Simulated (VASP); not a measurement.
Here is a VASP 6.6.1 calculation.

The input INCAR:

```
PREC = Accurate ; ENCUT = 600
EDIFF = 1E-7 ; ISMEAR = -1
SIGMA = 0.05 ; LREAL = False
LASPH = True ; NELM = 60
ALGO = Normal ; ISIF = 3
LWAVE = False ; LCHARG = False
GGA = RP ; IBRION = 2
NSW = 40 ; EDIFFG = -0.005
```

Contents of KPOINTS:

```
Automatic mesh
0
Gamma
  7 7 4
```

The input POSCAR:

```
InAs
1.0
    4.3113997005      0.0000000000      0.0000000000
   -2.1556998503      3.7337816665      0.0000000000
    0.0000000000      0.0000000000      7.0887855800
In As
2 2
Direct
    0.3333333333      0.6666666667      0.0005881400
    0.6666666667      0.3333333333      0.5005881400
    0.3333333333      0.6666666667      0.3749118600
    0.6666666667      0.3333333333      0.8749118600
```

Potentials or basis: VASP PAW PBE potentials, release 64 (In_d, As).

Command:

```bash
$ cat potpaw_PBE.64/In_d/POTCAR potpaw_PBE.64/As/POTCAR > POTCAR
$ mpirun -np 1 vasp_std > vasp.out
```

Q: Estimate the relaxed volume.

A: 30.63 Å³/atom.

Q: Predict the relaxed cell.

A: a = 4.417 Å, b = 4.417 Å, c = 7.253 Å, α = 90.00°, β = 90.00°, γ = 120.00°.

Q: Predict the band gap on the k mesh.

A: None (metal or under the smearing width).

The path:
| step | energy change (eV) | largest force (eV/Å) | pressure (GPa) | volume (Å³) |
| --- | --- | --- | --- | --- |
| 1 | 0.0000 | 0.0097 | 3.69 | 114.11 |
| 2 | -0.0824 | 0.0192 | -0.92 | 125.31 |
| 3 | -0.0905 | 0.0134 | 0.00 | 122.51 |
| 4 | -0.0905 | 0.0138 | -0.05 | 122.69 |
| 5 | -0.0906 | 0.0067 | 0.01 | 122.53 |
| 6 | -0.0906 | 0.0059 | 0.01 | 122.51 |
| 7 | -0.0906 | 0.0040 | 0.03 | 122.47 |
| 8 | -0.0906 | 0.0054 | 0.02 | 122.50 |
| 9 | -0.0906 | 0.0026 | 0.01 | 122.52 |

Caveat: the PAW data sets were made with another functional, which shifts forces and pressure a little; this crystal is a semiconductor, whose small gap the functional closes, so the metal is an error of the method.

The RPBE cell relaxation behind this (4 atoms in its input) took 9 min of wall time on one MPI rank of Intel Xeon Platinum 8175M (Skylake/Cascade Lake). The host was shared, so the time is rough.
